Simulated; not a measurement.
Ti3In:

```
In Ti
1.0
     4.15623    0.00000    0.00000
     0.00000    4.15623    0.00000
     0.00000    0.00000    4.15623
In Ti
1 3
Direct
  0.00000 0.00000 0.00000
  0.50000 0.50000 0.00000
  0.50000 0.00000 0.50000
  0.00000 0.50000 0.50000
```

The cell comes from a database or a generator and needn't be the stable form of this composition.

Program: an electronic-structure code. Alike in all runs: task band structure; potentials or basis all-electron LAPW, scalar-relativistic; no spin polarisation; cell as given; k mesh 7 × 7 × 7; cutoff (eV) 204; smearing fermi-dirac 0.05 eV; basis error allowed 0.002 eV/atom.

Problem. Order these runs on this cell by their pressure, lowest first.
A. level PBEsol
B. level LDA
C. level r2SCAN

Solution. B (-7.7 GPa), A (-3.7 GPa), C (-0.1 GPa).

Cost: 3 timed runs behind this (inputs of 4 atoms) took 9.6 to 12 s of wall time each, on 2 threads of Arm Neoverse V2. The hosts were shared, and the program was a development build.
